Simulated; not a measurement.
Here is a calculation.

input.yaml

```yaml
crystal:
  lattice:
    - [2.0360825463, 1.1755328062, 12.0049082522]
    - [-2.0360825463, 1.1755328062, 12.0049082522]
    - [0.0, -2.3510656124, 12.0049082522]
  atoms:
    - { symbol: Te, position: [0.884035, 0.889684, 0.888964] }
    - { symbol: Te, position: [0.110914, 0.112615, 0.118584] }
    - { symbol: Ge, position: [0.676049, 0.684224, 0.671777] }
    - { symbol: Ge, position: [0.317857, 0.329169, 0.321663] }
    - { symbol: Ga, position: [0.726974, 0.740026, 0.769335] }
    - { symbol: Ga, position: [0.254908, 0.257919, 0.252746] }
kpoints:
  mp_grid: { grid: [8, 8, 8] }
scf:
  occupations: { method: fermi_dirac, width: 0.05 }
hamiltonian:
  xc: pbesol
  pseudopotentials: { kind: all_electron, lapw: { basis_error: 0.001 } }
output:
  forces: true
  stress: true
  eigenvalues: true
  populations: true
```

Potentials or basis: all-electron LAPW, scalar-relativistic.

Launch:

```bash
$ dft run input.yaml --threads 4 --pin off --max-ram 12288MiB --backend cpu --events-out ev --progress --plain --runs-dir out
```

(1) Predict the Loewdin charges.

(2) Predict the band gap on the k mesh.

(3) Estimate the pressure.

(4) Estimate the largest force.

Answers

(1) Te +0.18, +0.17; Ge +0.01; Ga -0.10, -0.11 e.

(2) 0.09 eV, direct.

(3) -0.4 GPa.

(4) 0.365 eV/Å.

Caveat: spin-orbit coupling is left out, which moves the levels of the heavy elements.

Time and hardware: a run of the PBEsol single point behind this (6 atoms in its input) took 6.9 min on 4 threads of Intel Xeon Platinum 8375C (Ice Lake), with a peak memory of 4.9 GiB. The host was shared with other jobs. The program was a development build.
